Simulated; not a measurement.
## Computed properties of CuAgSe

```
Cu Ag Se
1.0
     4.07000    0.00000    0.00000
     0.00000    4.10500    0.00000
     0.00000    0.00000    6.31000
Cu Ag Se
2 2 2
Cartesian
  0.0000 2.0525 0.6625
  2.0350 0.0000 5.6475
  2.0350 2.0525 2.8332
  0.0000 0.0000 3.4768
  2.0350 2.0525 5.5086
  0.0000 0.0000 0.8014
```

Atom numbers follow the list: Cu1, Cu2, Ag3, Ag4, Se5, Se6.

The cell comes from COD entry 9008069, which wasn't checked; take it as a given geometry.

Methods: DFT, PBE, all-electron LAPW, scalar-relativistic; DFT, PBE, PAW with the program's default frozen-core files, scalar-relativistic.

For LAPW: a Γ-centred 9×8×6 k mesh, Fermi–Dirac smearing of 0.05 eV, basis error target 1 meV/atom, no spin polarisation. PAW takes a cutoff of 420 eV at this cell. The runs share mesh, smearing and spin set-up. Values come from LAPW unless marked.

```json
{
 "Pressure at this cell": "22.5 GPa",
 "Band gap": "none at this level of theory (metallic, semimetallic, or a small gap that the functional closes)",
 "Stress xx, yy, zz (compression positive)": "6.94, 55.88, 4.57 GPa",
 "Largest force": "0.04528 Ha/bohr on Se5",
 "Density of states at the Fermi level (0.2 eV bin)": "0.81 states/eV per cell",
 "Löwdin charges (with 0.57 e of the cell spilling out of the atomic basis, so their sizes and signs hang on that basis)": "Cu1 0.61, Ag3 0.31, Se5 -0.63 e",
 "Bader charges (from the PAW run)": "Cu1 +0.31, Ag3 +0.13, Se5 -0.45 e",
 "Volume per atom": "17.57 Å³"
}
```

Of two timed runs behind this (inputs of 6 atoms), the shorter took 52 s of wall time and the longer 3.8 min, on 2 threads (processor not recorded). The program was a development build.
